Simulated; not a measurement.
Crystal: PdRh.

```
Pd Rh
1.0
     1.37921    0.79629    4.49525
    -1.37921    0.79629    4.49525
     0.00000   -1.59258    4.49525
Pd Rh
1 1
Direct
  0.00000 0.00000 0.00000
  0.50000 0.50000 0.50000
```

The cell comes from a database or a generator and needn't be the stable form of this composition.

A run of the program on this cell left the log below. Logs are shortened: lines on timing, memory, paths and dates and some standing lists are left out, and cuts for length are marked.

```text
Warning: RAYON_NUM_THREADS=2 ignored (pool sized by the plan → 2); use --threads N
Engine: dft, x86_64-unknown-linux-gnu
Pseudopotentials: kind: paw
Pseudopotential: Pd, paw, valence charge 18, recommended cutoff 420 eV (normal), Pd.paw
Pseudopotential: Rh, paw, valence charge 17, recommended cutoff 420 eV (normal), Rh.paw
Functional definition: PBEsol
  exchange = pbesol_x
  correlation = pbesol_c
Crystal: 2 atoms, lattice volume = 29.622 Å³
Basis set: ecut = 420 eV, 555 PW (Γ), exchange–correlation on 64×64×64 points (8 copies of the dense FFT grid, shifted against one another)
Bands: 22, of which v1, the nominal top of the filled ones, is band 18 counted from 1 (17 counted from 0)
Symmetry: 12 space group operations
Space group: R-3m (ITA 166), of the structure as read, at distance tolerance 3.1e-5 Å
k-points: 116 of 1000
Non-local potential: Pd, projectors of the file, l = 0: 2, l = 1: 2, l = 2: 2, l = 3: 1
Non-local potential: Rh, projectors of the file, l = 0: 3, l = 1: 2, l = 2: 2, l = 3: 1
PAW form: soft (Blöchl's): semilocal exchange-correlation on the pseudo side does not see the compensation charge
PAW frozen core: Pd, regenerated for the run's functional, and the local potential with it (the file was generated under x = pbe(κ = 0.804, μ = 0.2195149727645171), c = pbe(β = 0.06672455060314922))
PAW frozen core: Rh, regenerated for the run's functional, and the local potential with it (the file was generated under x = pbe(κ = 0.804, μ = 0.2195149727645171), c = pbe(β = 0.06672455060314922))
PAW one-centre angular grid: Pd, 590 points (default); XC on 64 Gauss nodes
PAW one-centre angular grid: Rh, 590 points (default); XC on 64 Gauss nodes
Initial density: superposition of atomic densities (neutral atoms: chi_scale 0, normalization atom), corrected by the library's trained network
Initial wavefunctions: pseudopotential atomic-orbital guess
[... 110 lines left out ...]
--- Stress (GPa, compression-positive) ---
      -11.746330       0.000000      -0.000000
        0.000000     -11.746330      -0.000000
       -0.000000      -0.000000     -12.615652
  P = ⅓ Tr σ = -12.0361 GPa (-120.361 kbar)
--- Band table (eV; the first three rows and the last of 116) ---
  k-point 0: bands = ["-64.4631", "-58.4334", "-30.3051", "-29.9891", "-29.9891", "-26.3011", "-26.1048", "-26.1048", "12.4927", "14.4025", "16.8605", "16.8605", "17.0564", "17.1449", "17.1449", "18.7670", "18.7670", "20.1915", "20.1915", "20.6959", "27.4256", "35.6020"]
  k-point 1: bands = ["-64.4597", "-58.4283", "-30.3001", "-30.0187", "-29.9963", "-26.2972", "-26.1469", "-26.1150", "12.8268", "14.6518", "16.7009", "16.9402", "17.0424", "17.1928", "17.2992", "18.5349", "18.8329", "18.9401", "20.0947", "22.3053", "27.4652", "35.8751"]
  k-point 2: bands = ["-64.4509", "-58.4149", "-30.2870", "-30.0960", "-30.0153", "-26.2868", "-26.2561", "-26.1415", "13.7263", "15.2442", "16.3599", "16.4888", "17.3947", "17.4453", "17.7409", "17.7425", "18.4211", "19.1090", "19.8468", "24.1418", "27.8291", "34.5462"]
  k-point 115: bands = ["-64.4630", "-58.4337", "-30.2928", "-29.9889", "-29.9889", "-26.3192", "-26.1053", "-26.1053", "14.1678", "14.2765", "16.7214", "17.1146", "17.1146", "17.1700", "17.6611", "17.6611", "18.4785", "18.4785", "19.3902", "19.3902", "34.0400", "34.5709"]
--- Elastic constants: 3 strain directions × 2 members + reference (group order 12) ---
  dense FFT box of the reference and of every strained cell: 32×32×32
  strains applied: 11, 33, 23; error gains: componentwise 1.00 (the most a stress slope's error grows in a printed constant), spectral 1.41 (1 for all six strains in a standard setting)
  C = ∂σ_k/∂η_j (tension-positive GPa; Voigt order 11 22 33 23 13 12):
       311.313    139.540     99.496    -22.823     -0.000      0.000
       139.540    311.313     99.496     22.823     -0.000      0.000
        98.705     98.705    338.197     -0.000      0.000      0.000
       -22.876     22.876     -0.000     83.295      0.000      0.000
        -0.000     -0.000     -0.000     -0.000     83.295    -22.876
         0.000      0.000      0.000      0.000    -22.823     85.886
  reference stress σ⁰ (GPa):     11.746     11.746     12.616      0.000      0.000     -0.000
  C* (energy form; C + prestress term) asymmetry max|C*_kj − C*_jk| = 7.811e-2 GPa — a small one proves nothing (zero by symmetry where the batch's group is 432, −43m or m−3m); a large one is finite-difference/SCF noise where every solve meets its electron count
  moduli (Voigt/Reuss/Hill, GPa): K = 181.81/181.76/181.78   G = 92.03/84.41/88.22   E = 227.81   ν = 0.291
  mechanically stable: yes (min eigenvalue of sym C = 61.70 GPa)
  strain η (Voigt 11):  stress-route row diagonal C_11 = 311.31 GPa, energy-path curvature d²(F+E_count+ΔE)/dδ²/Ω₀ = 311.15 GPa
         δ    σ_11 (GPa)             F (eV)   n_scf  n_hpsi   n_pw
    -2.000e-3      11.1165      -13245.1958411       9  115095    592
     2.000e-3      12.3618      -13245.1871567       6   89939    592
  strain η (Voigt 33):  stress-route row diagonal C_33 = 338.20 GPa, energy-path curvature d²(F+E_count+ΔE)/dδ²/Ω₀ = 338.22 GPa
         δ    σ_33 (GPa)             F (eV)   n_scf  n_hpsi   n_pw
    -2.000e-3      11.9323      -13245.1961549       9   44023    592
     2.000e-3      13.2851      -13245.1868246       6   34377    592
  strain η (Voigt 23):  stress-route row diagonal C_44 = 83.29 GPa, energy-path curvature d²(F+E_count+ΔE)/dδ²/Ω₀ = 77.16 GPa
         δ    σ_23 (GPa)             F (eV)   n_scf  n_hpsi   n_pw
    -2.000e-3      -0.1673      -13245.1915838       8   98298    592
     2.000e-3       0.1659      -13245.1915853       6   85202    592
```

Task: What input gives this log?

Result: Elastic constants with PBEsol, no spin polarisation. The files as run (others can give the same):

input.yaml
```yaml
crystal:
  lattice:
    - [1.3792149729, 0.7962901359, 4.4952460509]
    - [-1.3792149729, 0.7962901359, 4.4952460509]
    - [0.0, -1.5925802718, 4.4952460509]
  atoms:
    - { symbol: Pd, position: [0.0, 0.0, 0.0] }
    - { symbol: Rh, position: [0.5, 0.5, 0.5] }
hamiltonian:
  xc: pbesol
  pseudopotentials: { kind: paw }
kpoints:
  mp_grid: { grid: [10, 10, 10] }
scf:
  occupations: { method: fermi_dirac, width: 0.05 }
output:
  forces: true
  stress: true
elastic:
  mode: clamped_ion
  stencil: two_point
```

Potentials or basis: built-in PAW.
Command:
```sh
$ dft run input.yaml --threads 2 --pin off --max-ram 5632MiB --backend cpu --events-out ev --progress --plain --runs-dir out
```

Caveat: the cell is more than 3 GPa from zero pressure, which shifts response properties; elastic constants of metals need much finer meshes, so these are rough; the PAW data sets come from PBE, with cores solved anew for the run's functional, which leaves a small shift of forces and pressure.

Run time: the PBEsol elastic-constant run behind this (2 atoms in its input) took 49 s of wall time on 2 threads of AMD EPYC 7R43 (Zen 3), with a peak memory of 0.53 GiB. The host was shared, and the program was a development build.
